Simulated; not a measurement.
# Ac (Fm-3m): further runs, part 3 of 3

## 4. Relaxation of cell and atoms, BLYP

input.yaml reads:

```yaml
crystal:
  lattice:
    - [0.0, 2.6555, 2.6555]
    - [2.6555, 0.0, 2.6555]
    - [2.6555, 2.6555, 0.0]
  atoms:
    - { symbol: Ac, position: [0.0, 0.0, 0.0] }
hamiltonian:
  xc: blyp
  pseudopotentials: { kind: paw }
kpoints:
  mp_grid: { grid: [9, 9, 9] }
scf:
  occupations: { method: fermi_dirac, width: 0.05 }
output:
  forces: true
  stress: true
  eigenvalues: true
relax:
  f_tol: 0.01
  max_steps: 40
  cell: { stress_tol: 0.05 }
```

Potentials or basis: built-in PAW earlier set.

On the command line:

```sh
$ dft run input.yaml --threads 2 --pin off --max-ram 5632MiB --backend cpu --events-out ev --progress --plain --runs-dir out
```

The program printed:

```text
Warning: RAYON_NUM_THREADS=2 ignored (pool sized by the plan → 2); use --threads N
Engine: dft, aarch64-unknown-linux-gnu
Pseudopotentials: kind: paw
Pseudopotential: Ac, paw, valence charge 21, recommended cutoff 590 eV (normal), Ac.paw
Functional definition: BLYP
  parameter beta = 0.0042
  parameter a = 0.04918
  parameter b = 0.132
  parameter c = 0.2533
  parameter d = 0.349
  exchange = b88_x(beta = beta)
  correlation = lyp_c(a = a, b = b, c = c, d = d)
Crystal: 1 atoms, lattice volume = 37.451 Å³
Basis set: ecut = 590 eV, 1243 PW (Γ), exchange–correlation on 72×72×72 points (8 copies of the dense FFT grid, shifted against one another)
Bands: 15, of which v1, the nominal top of the filled ones, is band 11 counted from 1 (10 counted from 0)
Symmetry: 48 space group operations
Space group: Fm-3m (ITA 225), of the structure as read, at distance tolerance 3.3e-5 Å
k-points: 35 of 729
Non-local potential: Ac, projectors of the file, l = 0: 3, l = 1: 3, l = 2: 3, l = 3: 3
PAW form: soft (Blöchl's): semilocal exchange-correlation on the pseudo side does not see the compensation charge
PAW frozen core: Ac, regenerated for the run's functional, and the local potential with it (the file was generated under x = pbe(κ = 0.804, μ = 0.2195149727645171), c = pbe(β = 0.06672455060314922))
PAW one-centre angular grid: Ac, 590 points (default); XC on 64 Gauss nodes
Initial density: superposition of atomic densities (chi_scale 0.1, normalization cell)
Initial wavefunctions: pseudopotential atomic-orbital guess
Functional: x = b88, c = lyp
SCF iter   1: F=—  HF=-16066.973229 eV  |F-HF|=—  |Δ(HF+E_count)|=         —  Δρ=1.08e-2  dr2=5.51e-2  ethr=3.10e-3  ⟨swp⟩=8.6  Hψ=3694  notcnv=0
preconditioner: auto → none  [insulator: Δε(μ)=0.148 eV  Ē_g=13.240 eV  σ=0.050 eV  W_gap=0.57  n_scr=14 (ndim 8)  ℏωp=18.2 eV  f_vac=0.000  D(μ)=1.52/eV (n_scr^D=14)  ε∞_Penn≈2.9]
SCF iter   2: F=—  HF=-16066.951437 eV  |F-HF|=—  |Δ(HF+E_count)|=   2.18e-2  Δρ=3.56e-3  dr2=2.43e-3  ethr=2.62e-4  ⟨swp⟩=3.5  Hψ=1376  notcnv=0  defer=2
SCF iter   3: F=—  HF=-16066.952055 eV  |F-HF|=—  |Δ(HF+E_count)|=   6.18e-4  Δρ=1.25e-3  dr2=2.31e-4  ethr=1.16e-5  ⟨swp⟩=2.1  Hψ=840  notcnv=0  defer=2
SCF iter   4: F=—  HF=-16066.952416 eV  |F-HF|=—  |Δ(HF+E_count)|=   3.61e-4  Δρ=1.31e-4  dr2=4.79e-6  ethr=1.10e-6  ⟨swp⟩=2.1  Hψ=692  notcnv=0  defer=2
SCF iter   5: F=—  HF=-16066.952410 eV  |F-HF|=—  |Δ(HF+E_count)|=   5.83e-6  Δρ=2.23e-5  dr2=6.74e-8  ethr=4.76e-10  ⟨swp⟩=7.7  Hψ=3709  notcnv=0
SCF iter   6: F=-16066.952410 eV  HF=-16066.952410 eV  |F-HF|=3.60e-10  |Δ(HF+E_count)|=   5.75e-8  Δρ=1.15e-6  dr2=2.13e-10  ethr=3.21e-10  ⟨swp⟩=3.0  Hψ=1816  notcnv=0
[... 63 lines left out ...]
basis re-selected at this cell: Δ(F+E_penalty+E_count) = -5.163e-4 eV, ΔP = +0.010 GPa vs the last step (what re-selecting the basis moved, of the pressure what is left beyond the Pulay correction that the steps carried, after the strain that the cell walked since its last selection, with what the two solves' SCF thresholds leave and, on support functions, any second-order correction that the steps lacked; it is no measure of the basis error at this ecutwfc). The dense FFT grid was sized anew with the basis: this SCF ran on 40×40×40 points, the steps before it on 36×36×36, so part of this shift can come from that change (see relax.cell in the input reference). This SCF's stress stands 1.26e-2 GPa from its target on what of the cell is left free (relax.cell.stress_tol is 5.00e-2 GPa) and its largest allowed force component is 0.00e0 eV/Å (relax.f_tol is 1.00e-2 eV/Å): within both
SCF converged after 9 iterations
Free energy (F): -16067.241949 eV
Harris-Foulkes:  -16067.241949 eV  (|F-HF|=0.00e0)
Internal energy: -16067.225785 eV  (E = F + TS)
E sigma→0 (E₀):  -16067.233867 eV
Entropy (-TS):   -0.016164 eV (-16.164 meV/atom)
Fermi energy:    12.011631 eV
--- Per-component energies (eV) ---
  E_band       = -666.504009
  E_kinetic    = 394.421248
  E_local      = -3532.853744  (includes V_loc(G=0)·N_el)
  E_nonlocal   = 630.103819
  E_hartree    = 1245.457860
  E_xc         = -611.693632
  E_vxc        = -215.608287  (∫ρ·V_xc dr)
  E_paw        = -11688.255874  (= ΣΔE_a)
  E_vpaw       = -433.483503  (= ΣTr[D̂ρ^β])
  E_aug_tail   = 0.000778  (compensation charges beyond the density's cutoff)
  E_ewald      = -2504.400121
  E_core_change = -0.006118  (= ΣΔE_core)
  E_smearing   = -0.016164  (= −TS)
  E_closure    = -0.000000  (closes the sum)
  Σ components = -16067.241949   (vs F -16067.241949, Δ=0.00e0)
--- Forces (eV/Å), atoms counted from 1 ---
  atom   1  Ac    -0.00000000     0.00000000    -0.00000000
  max |Σ_I F_I| component: 1.23e-31 eV/Å
--- Stress (GPa, compression-positive) ---
        0.012555      -0.000000      -0.000000
       -0.000000       0.012555      -0.000000
       -0.000000      -0.000000       0.012555
  P = ⅓ Tr σ = 0.0126 GPa (0.126 kbar)
--- Band table (eV; the first three rows and the last of 35) ---
  k-point 0: bands = ["-63.0138", "-63.0138", "-63.0101", "-63.0101", "-63.0101", "-23.9098", "-3.1193", "-3.1193", "-3.1193", "7.9535", "13.3752", "13.3752", "13.3752", "14.6490", "15.5973"]
  k-point 1: bands = ["-63.0138", "-63.0138", "-63.0101", "-63.0101", "-63.0101", "-23.9028", "-3.2490", "-3.1349", "-3.1349", "8.2791", "12.9254", "13.4814", "13.4814", "15.1103", "15.1103"]
  k-point 2: bands = ["-63.0138", "-63.0138", "-63.0101", "-63.0100", "-63.0100", "-23.8848", "-3.5571", "-3.1739", "-3.1739", "9.0647", "12.5001", "13.5830", "13.5830", "14.9039", "14.9039"]
  k-point 34: bands = ["-63.0138", "-63.0137", "-63.0100", "-63.0100", "-63.0099", "-23.8303", "-3.8293", "-3.7064", "-3.4647", "11.3443", "12.0984", "12.3943", "13.8133", "15.8822", "15.9310"]
--- Relaxed structure (5 steps of the walk, 5 accepted, 1 SCFs on fresh bases) ---
  F+E_penalty+E_count = -16067.24194863 eV   max|allowed force component| = 0.000e0 eV/Å   (the final SCF, on the basis selected at the relaxed cell)
  cell:  # Å, volume = 49.1008 Å³
    - [-2.1384639500558678e-33, 2.9063837540644446, 2.9063837540644446]
    - [2.9063837540644446, -8.025210951810555e-34, 2.9063837540644446]
    - [2.9063837540644446, 2.9063837540644446, -9.537899524076432e-34]
  atoms:
    - { symbol: Ac, position: [0.0, 0.0, 0.0] }
```

Wall time 11 s (2 threads of Arm Neoverse V1, shared host); peak memory 0.43 GiB.

What came out:

```yaml
Free_energy: -16067.2419 eV
Relaxed_volume: 49.10 Å³/atom
Relaxed_cell: a = 4.110 Å, b = 4.110 Å, c = 4.110 Å, α = 60.00°, β = 60.00°, γ = 60.00°
Space_group_after_relaxing_to_0.05_Å: Fm-3m (No. 225)
Energy_gained_by_relaxing: 289.5 meV/atom
Ionic_steps: 6
Pressure_after_relaxing: 0.0 GPa
Band_gap_on_the_k_mesh: none (metal or under the smearing width)
```

Step by step:
```csv
step,energy change (eV),largest force (eV/Å),volume (Å³)
1,0.0000,0.0000,37.45
2,-0.2275,0.0000,43.20
3,-0.2865,0.0000,47.82
4,-0.2890,0.0000,48.93
5,-0.2890,0.0000,49.10
6,-0.2895,0.0000,49.10
```

Final structure:
```
CELL_PARAMETERS angstrom
0.00000 2.90638 2.90638
2.90638 0.00000 2.90638
2.90638 2.90638 0.00000
ATOMIC_POSITIONS crystal
Ac 0.00000 0.00000 0.00000
```

Levels at points of the mesh, in eV from the Fermi level:
```csv
k point,band 7,band 8,band 9,band 10,band 11,band 12,band 13,band 14
"(0.00, 0.00, 0.00)",-15.13,-15.13,-15.13,-4.06,1.36,1.36,1.36,2.64
```

Caveat: the volume moved by over 15 %; the plane-wave basis is chosen anew once the cell has moved, so the energies of steps on either side of that aren't comparable; spin-orbit coupling is left out, which moves the levels of the heavy elements; the PAW data sets come from PBE, with cores solved anew for the run's functional, which leaves a small shift of forces and pressure. BLYP gives volumes clearly too large for solids.

## 5. Relaxation of cell and atoms, r2SCAN

input.yaml: that of step 4 with these lines changed.

```diff
@@ -8,3 +8,3 @@
 hamiltonian:
-  xc: blyp
+  xc: r2scan
   pseudopotentials: { kind: paw }
```

On the command line:

```sh
$ dft run input.yaml --threads 2 --pin off --max-ram 5632MiB --backend cpu --events-out ev --progress --plain --runs-dir out
```

It took 19 s on 2 threads of Arm Neoverse V1, shared host; peak memory 0.59 GiB.

Results (log left out):

| Quantity | Value |
| --- | --- |
| Free energy | -16042.7220 eV |
| Relaxed volume | 46.17 Å³/atom |
| Relaxed cell | a = 4.027 Å, b = 4.027 Å, c = 4.027 Å, α = 60.00°, β = 60.00°, γ = 60.00° |
| Space group after relaxing (to 0.05 Å) | Fm-3m (No. 225) |
| Energy gained by relaxing | 153.7 meV/atom |
| Ionic steps | 5 |
| Pressure after relaxing | 0.0 GPa |
| Band gap on the k mesh | none (metal or under the smearing width) |

Step by step:
| step | energy change (eV) | largest force (eV/Å) | volume (Å³) |
| --- | --- | --- | --- |
| 1 | 0.0000 | 0.0000 | 37.45 |
| 2 | -0.1374 | 0.0000 | 43.20 |
| 3 | -0.1522 | 0.0000 | 45.85 |
| 4 | -0.1524 | 0.0000 | 46.17 |
| 5 | -0.1537 | 0.0000 | 46.17 |

Final structure:
```cif
data_structure
_symmetry_space_group_name_H-M 'P 1'
_symmetry_Int_Tables_number 1
_cell_length_a 4.0268
_cell_length_b 4.0268
_cell_length_c 4.0268
_cell_angle_alpha 60.000
_cell_angle_beta 60.000
_cell_angle_gamma 60.000
_cell_volume 46.17
loop_
_atom_site_label
_atom_site_type_symbol
_atom_site_fract_x
_atom_site_fract_y
_atom_site_fract_z
_atom_site_occupancy
Ac1 Ac 0.00000 0.00000 0.00000 1
```

Levels at points of the mesh, in eV from the Fermi level:
| k point | band 6 | band 7 | band 8 | band 9 | band 10 | band 11 | band 12 | band 13 | band 14 | band 15 |
| --- | --- | --- | --- | --- | --- | --- | --- | --- | --- | --- |
| (0.00, 0.00, 0.00) | -36.63 | -15.38 | -15.38 | -15.38 | -4.36 | 1.73 | 1.73 | 1.73 | 2.83 | 4.36 |

Caveat: the magnetic or orbital state may not be the lowest; the volume moved by over 15 %; the plane-wave basis is chosen anew once the cell has moved, so the energies of steps on either side of that aren't comparable; spin-orbit coupling is left out, which moves the levels of the heavy elements; the PAW data sets come from PBE, with cores solved anew for the run's functional, which leaves a small shift of forces and pressure.

## 6. Relaxation of cell and atoms, LDA

input.yaml: that of step 5 with these lines changed.

```diff
@@ -8,3 +8,3 @@
 hamiltonian:
-  xc: r2scan
+  xc: lda
   pseudopotentials: { kind: paw }
```

Potentials or basis: built-in PAW earlier set.

On the command line:

```sh
$ dft run input.yaml --threads 2 --pin off --max-ram 5632MiB --backend cpu --events-out ev --progress --plain --runs-dir out
```

It took 10 s on 2 threads of Arm Neoverse V1, shared host; peak memory 0.38 GiB.

The run converged. Its results:

| Property | Result |
| --- | --- |
| Free energy | -15676.2175 eV |
| Relaxed volume | 40.88 Å³/atom |
| Relaxed cell | a = 3.867 Å, b = 3.867 Å, c = 3.867 Å, α = 60.00°, β = 60.00°, γ = 60.00° |
| Space group after relaxing (to 0.05 Å) | Fm-3m (No. 225) |
| Energy gained by relaxing | 27.2 meV/atom |
| Ionic steps | 6 |
| Pressure after relaxing | 0.0 GPa |
| Band gap on the k mesh | none (metal or under the smearing width) |

The path:
| step | energy change (eV) | largest force (eV/Å) | volume (Å³) |
| --- | --- | --- | --- |
| 1 | 0.0000 | 0.0000 | 37.45 |
| 2 | -0.0253 | 0.0000 | 39.98 |
| 3 | -0.0270 | 0.0000 | 40.80 |
| 4 | -0.0272 | 0.0000 | 40.80 |
| 5 | -0.0272 | 0.0000 | 40.88 |
| 6 | -0.0272 | 0.0000 | 40.88 |

Final structure:
```xyz
1
Lattice="0.0000 2.7342 2.7342 2.7342 0.0000 2.7342 2.7342 2.7342 0.0000" Properties=species:S:1:pos:R:3 pbc="T T T"
Ac    0.0000    0.0000    0.0000
```

Levels at points of the mesh, in eV from the Fermi level:
| k point | band 7 | band 8 | band 9 | band 10 | band 11 | band 12 | band 13 | band 14 |
| --- | --- | --- | --- | --- | --- | --- | --- | --- |
| (0.00, 0.00, 0.00) | -14.39 | -14.39 | -14.39 | -4.27 | 1.60 | 1.60 | 1.60 | 2.54 |

Caveat: the plane-wave basis is chosen anew once the cell has moved, so the energies of steps on either side of that aren't comparable; spin-orbit coupling is left out, which moves the levels of the heavy elements; the PAW data sets come from PBE, with cores solved anew for the run's functional, which leaves a small shift of forces and pressure.

## 7. Overview

```tsv
level	gap on the mesh (eV)	pressure (GPa)	relaxed volume (Å³/atom)
RPBE	none	0.0	47.46
revPBE	none	0.0	46.91
BLYP	none	0.0	49.10
r2SCAN	none	0.0	46.17
LDA	none	0.0	40.88
```

Alike in all rows: task relaxation of cell and atoms; potentials or basis built-in PAW earlier set; no spin polarisation; cell relaxed; k mesh 9 × 9 × 9; cutoff (eV) 590; smearing fermi-dirac 0.05 eV.

Caveats: the plane-wave basis is chosen anew once the cell has moved, so the energies of steps on either side of that aren't comparable; spin-orbit coupling is left out, which moves the levels of the heavy elements; the PAW data sets come from PBE, with cores solved anew for the run's functional, which leaves a small shift of forces and pressure; the volume moved by over 15 % (some runs); the magnetic or orbital state may not be the lowest (some runs).

Absolute energies hang on the potentials; compare differences alone.
